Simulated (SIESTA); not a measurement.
## K in SIESTA: the effect of functional

The system is K.

```
K
1.0
     4.67231    0.00000    0.00000
    -1.55744    4.40509    0.00000
    -1.55744   -2.20255    3.81492
K
1
Direct
  0.00000 0.00000 0.00000
```

Alike in all runs:

```yaml
Program: SIESTA 5.4.2
Task: relaxation of cell and atoms
Basis: DZP (energy shift 0.003 Ry; two zetas on semicore shells; d shell added on K)
Grid_cutoff: 800 Ry
Energy_shift: 0.003 Ry
k_mesh: 7 × 7 × 7
Occupations: fermi-dirac, width 0.05 eV
Spin: no spin polarisation
```

Each run relaxes the cell or the atoms first.

| functional | potentials or basis | relaxed volume (Å³/atom) |
| --- | --- | --- |
| LDA | PseudoDojo 0.4 standard (LDA files) | 63.84 |
| PBEsol | PseudoDojo 0.4 standard (PBEsol files) | 69.87 |
| AM05 | PseudoDojo 0.4 standard (PBEsol files) | 73.60 |
| WC | PseudoDojo 0.4 standard (PBEsol files) | 71.59 |
| PBE | PseudoDojo 0.4 standard (PBE files) | 73.02 |
| PW91 | PseudoDojo 0.4 standard (PBE files) | 72.89 |
| revPBE | PseudoDojo 0.4 standard (PBE files) | 78.52 |
| RPBE | PseudoDojo 0.4 standard (PBE files) | 79.02 |
| BLYP | PseudoDojo 0.4 standard (PBE files) | ? |

Problem. What does the run with functional BLYP give?

Solution. Relaxed volume 75.06 Å³/atom.

Caveats: the basis of atomic orbitals isn't converged, which shifts pressures, moduli and gaps; the potentials were made for another functional, which shifts forces and pressure (some runs); the volume moved by over 15 % (some runs); the relaxation stopped at its first step, so nothing moved (some runs).

Timing: 9 timed runs behind this took 16 to 47 s of wall time each (median 40 s), on one thread of Arm Neoverse V2. Of these: revPBE cell relaxation, 16 s; BLYP cell relaxation, 39 s; WC cell relaxation, 40 s; PW91 cell relaxation, 41 s; PBEsol cell relaxation, 41 s; LDA cell relaxation, 47 s. Each time covers all that its run computed. The hosts were shared, so the times are rough.
